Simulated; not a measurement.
The system is Co2Ge.

```
Ge Co
1.0
     4.00528    0.00000    0.00000
    -2.00264    3.46867    0.00000
     0.00000    0.00000    5.01505
Ge Co
2 4
Direct
  0.66667 0.33333 0.75000
  0.33333 0.66667 0.25000
  0.33333 0.66667 0.75000
  0.00000 0.00000 0.00000
  0.00000 0.00000 0.50000
  0.66667 0.33333 0.25000
```

The cell is a database's computed one.

Base run:

| Quantity | Value |
| --- | --- |
| Program | unnamed code |
| Functional | PBEsol |
| Potentials or basis | built-in PAW |
| Cutoff | 420 eV (not typed: the program's choice for these potentials) |
| k mesh | 7 × 7 × 5 |
| Occupations | fermi-dirac, width 0.05 eV |
| Spin | collinear spin, ferromagnetic start |
| Starting moments | [0.0, 0.0, 4.0, 4.0, 4.0, 4.0] μB |
| Fixed moment | 16 μB |

Its results: pressure 65.5 GPa; site moments Ge +0.56; Co +2.98, +3.14 μB.

Task: After a change of settings the same cell gave: pressure 10.8 GPa; site moments Ge +0.11; Co +1.65, +2.06 μB. Which change was it?
A. fixed moment from 16 μB to 8 μB; moments at the start from [0.0, 0.0, 4.0, 4.0, 4.0, 4.0] to [0.0, 0.0, 2.0, 2.0, 2.0, 2.0]
B. fixed moment from 16 μB to 10 μB; moments at the start from [0.0, 0.0, 4.0, 4.0, 4.0, 4.0] to [0.0, 0.0, 2.5, 2.5, 2.5, 2.5]
C. fixed moment from 16 μB to 4 μB; moments at the start from [0.0, 0.0, 4.0, 4.0, 4.0, 4.0] to [0.0, 0.0, 1.0, 1.0, 1.0, 1.0]
D. fixed moment from 16 μB to 12 μB; moments at the start from [0.0, 0.0, 4.0, 4.0, 4.0, 4.0] to [0.0, 0.0, 3.0, 3.0, 3.0, 3.0]

Result: A.

Caveats: the total moment is fixed, so each spin has its own Fermi level; the PAW data sets come from PBE, with cores solved anew for the run's functional, which leaves a small shift of forces and pressure; the thresholds are loose for stress; the pressure on the cell as given is tens of GPa (some runs).

Time and hardware: 7 timed runs behind this (PBEsol single point; inputs of 6 atoms) needed 8.1 to 12 s of wall time each (median 9.7 s), on 2 threads of Arm Neoverse V2. Launch command: `dft run input.yaml --threads 2 --pin off --max-ram 5632MiB --backend cpu --events-out ev --progress --plain --runs-dir out`. The hosts were shared, and the program was a development build.
